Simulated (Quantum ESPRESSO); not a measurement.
## NbRu under changes of volume

One of the cells (16.139 Å³/atom); the others are scaled copies at fixed shape and fractional positions:

```xyz
2
Lattice="3.1840 0.0000 0.0000 0.0000 3.1840 0.0000 0.0000 0.0000 3.1840" Properties=species:S:1:pos:R:3 pbc="T T T"
Ru    1.5920    1.5920    1.5920
Nb    0.0000    0.0000    0.0000
```

| Item | Value |
| --- | --- |
| Program | Quantum ESPRESSO 7.5 |
| Functional | LDA |
| Potentials or basis | GBRV 1.5 LDA |
| Cutoff | 612 eV |
| Density cutoff | 4898 eV |
| k mesh | 8 × 8 × 8 |
| Occupations | fermi-dirac, width 0.05 eV |
| Spin | no spin polarisation |

```tsv
volume (Å³/atom)	energy over the lowest point (meV/atom)	pressure (GPa)
15.171	0.00	-0.1
15.494	5.33	-5.4
15.817	20.89	-10.2
16.139	45.55	-14.5
16.462	?	?
16.785	118.34	-21.7
17.108	164.91	-24.7
```

Q: What does the run at 16.462 Å³/atom give?

A: Energy over the lowest point 78.30 meV/atom; pressure -18.3 GPa.

Worked out: A Birch-Murnaghan fit of order 3 (a polynomial in V^(-2/3)) to the other rows has its minimum at 15.18 Å³/atom with B0 = V·E''(V) = 267 GPa and B' = 4.4. It gives 78.31 meV/atom at 16.462 Å³/atom, against the run's 78.30, and -dE/dV = -18.1 GPa, against -18.3.

Energies are extrapolated to zero smearing.

Cost: 7 timed runs behind this (LDA single point; inputs of 2 atoms) needed 6.2 to 9.5 s of wall time each (median 7.1 s), on 2 MPI ranks of Arm Neoverse V2. Launch command: `OMP_NUM_THREADS=1 mpirun -n 2 pw.x -nk 2 -in pw.in > pw.out`. The hosts were shared with other jobs, which can slow a run.
